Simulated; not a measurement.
Input and command of a calculation (plane waves; scalar-relativistic PAW potentials unless the input names others):

```yaml
crystal:
  lattice:
    - [4.0058502099, 0.0, 0.0]
    - [-2.002925105, 3.4691680455, 0.0]
    - [0.0, 0.0, 17.0021652134]
  atoms:
    - { symbol: In, position: [0.3333333333, 0.6666666667, 0.1747942355] }
    - { symbol: In, position: [0.6666666667, 0.3333333333, 0.6747942355] }
    - { symbol: In, position: [0.3333333333, 0.6666666667, 0.3252057645] }
    - { symbol: In, position: [0.6666666667, 0.3333333333, 0.8252057645] }
    - { symbol: Se, position: [0.3333333333, 0.6666666667, 0.6048915778] }
    - { symbol: Se, position: [0.6666666667, 0.3333333333, 0.1048915778] }
    - { symbol: Se, position: [0.3333333333, 0.6666666667, 0.8951084222] }
    - { symbol: Se, position: [0.6666666667, 0.3333333333, 0.3951084222] }
basis:
  ecutwfc: 420
kpoints:
  mp_grid: { grid: [1, 1, 1] }
hamiltonian:
  xc: pbesol
scf:
  occupations: { method: gaussian, width: 0.05 }
  max_iter: 80
output:
  forces: true
  eigenvalues: true
  stress: true
```

```bash
dft run input.yaml --threads 2 --pin off --max-ram 5120MiB --backend cpu --events-out ev --progress --plain --runs-dir out
```

Abridged log:
```
Basis set: ecut = 420 eV, 4641 PW (Γ), exchange–correlation on 54×54×240 points (8 copies of the dense FFT grid, shifted against one another)
Bands: 70, of which v1, the nominal top of the filled ones, is band 58 counted from 1 (57 counted from 0)
Symmetry: 24 space group operations
k-points: 1
SCF iter   1: F=—  HF=-43777.943926 eV  |F-HF|=—  |Δ(HF+E_count)|=         —  Δρ=4.03e-2  dr2=8.60e0  ethr=1.77e-3  ⟨swp⟩=6.0  Hψ=276  notcnv=0  defer=1
SCF iter   2: F=—  HF=-43775.990478 eV  |F-HF|=—  |Δ(HF+E_count)|=    1.95e0  Δρ=1.69e-2  dr2=7.36e-1  ethr=1.77e-3  ⟨swp⟩=3.0  Hψ=114  notcnv=0  defer=4
SCF iter   3: F=—  HF=-43775.887601 eV  |F-HF|=—  |Δ(HF+E_count)|=   1.03e-1  Δρ=7.05e-3  dr2=1.23e-1  ethr=6.35e-4  ⟨swp⟩=4.0  Hψ=148  notcnv=0  defer=1
automatic band count: iteration 3 solves 67 bands in place of 70: the levels show a gap, and the empty bands left out lie too high to hold charge; the band table lists the bands solved (type scf.n_extra_bands for more)
SCF iter   4: F=—  HF=-43775.932205 eV  |F-HF|=—  |Δ(HF+E_count)|=   4.46e-2  Δρ=1.96e-3  dr2=1.08e-2  ethr=1.06e-4  ⟨swp⟩=3.0  Hψ=93  notcnv=0  defer=1
SCF iter   5: F=—  HF=-43775.944230 eV  |F-HF|=—  |Δ(HF+E_count)|=   1.20e-2  Δρ=4.72e-4  dr2=8.57e-4  ethr=9.30e-6  ⟨swp⟩=3.0  Hψ=132  notcnv=0  defer=1
SCF iter   6: F=—  HF=-43775.945193 eV  |F-HF|=—  |Δ(HF+E_count)|=   9.63e-4  Δρ=1.66e-4  dr2=1.21e-4  ethr=7.39e-7  ⟨swp⟩=2.0  Hψ=124  notcnv=0  defer=1
SCF iter   7: F=—  HF=-43775.945313 eV  |F-HF|=—  |Δ(HF+E_count)|=   1.19e-4  Δρ=4.11e-5  dr2=5.59e-6  ethr=1.04e-7  ⟨swp⟩=3.0  Hψ=124  notcnv=0  defer=1
SCF iter   8: F=—  HF=-43775.945301 eV  |F-HF|=—  |Δ(HF+E_count)|=   1.14e-5  Δρ=1.28e-5  dr2=7.40e-7  ethr=4.82e-9  ⟨swp⟩=2.0  Hψ=105  notcnv=0  defer=1
SCF iter   9: F=-43775.945302 eV  HF=-43775.945302 eV  |F-HF|=6.46e-8  |Δ(HF+E_count)|=   1.62e-7  Δρ=3.83e-6  dr2=6.12e-8  ethr=8.62e-11  ⟨swp⟩=12.0  Hψ=318  notcnv=0
SCF 1 converged in 9 iterations: F = -43775.945302 eV  dr2 = 6.12e-8
SCF converged after 9 iterations
Free energy (F): -43775.945302 eV
Harris-Foulkes:  -43775.945302 eV  (|F-HF|=6.46e-8)
Internal energy: -43775.945302 eV  (E = F + TS)
E sigma→0 (E₀):  -43775.945302 eV
Fermi energy:    7.761598 eV
--- Forces (eV/Å), atoms counted from 1 ---
  atom   1  In     0.00000000     0.00000000    -0.61969456
  atom   2  In     0.00000000     0.00000000    -0.61969456
  atom   3  In     0.00000000     0.00000000     0.61969456
  atom   4  In     0.00000000     0.00000000     0.61969456
  atom   5  Se     0.00000000     0.00000000    -3.05479860
  atom   6  Se     0.00000000     0.00000000    -3.05479860
  atom   7  Se     0.00000000     0.00000000     3.05479860
  atom   8  Se     0.00000000     0.00000000     3.05479860
--- Stress (GPa, compression-positive) ---
       24.124662       0.000000       0.000000
        0.000000      24.124662       0.000000
        0.000000       0.000000      24.772795
  P = ⅓ Tr σ = 24.3407 GPa (243.407 kbar)
```

Find the fault.

The fault is one k-point for a small cell (kpoints.mp_grid.grid: [12, 12, 2] → [1, 1, 1], the first being the value of the sound run). Setting it back cures it. The run converged all the same, with an energy at zero smearing 3.2 eV/atom above the reference's, pressure 24.34 GPa, largest force 3.055 eV/Å, gap on the mesh 0.40 eV, so convergence alone doesn't show that an input is right. A reference run from the same start on usual settings converged with pressure 3.91 GPa, largest force 1.069 eV/Å, gap on the mesh 0.58 eV.

It took 1.2 s on 2 threads of Intel(R) Xeon(R) Platinum 8375C CPU @ 2.90GHz (Ice Lake) (shared host), peak memory 0.43 GiB.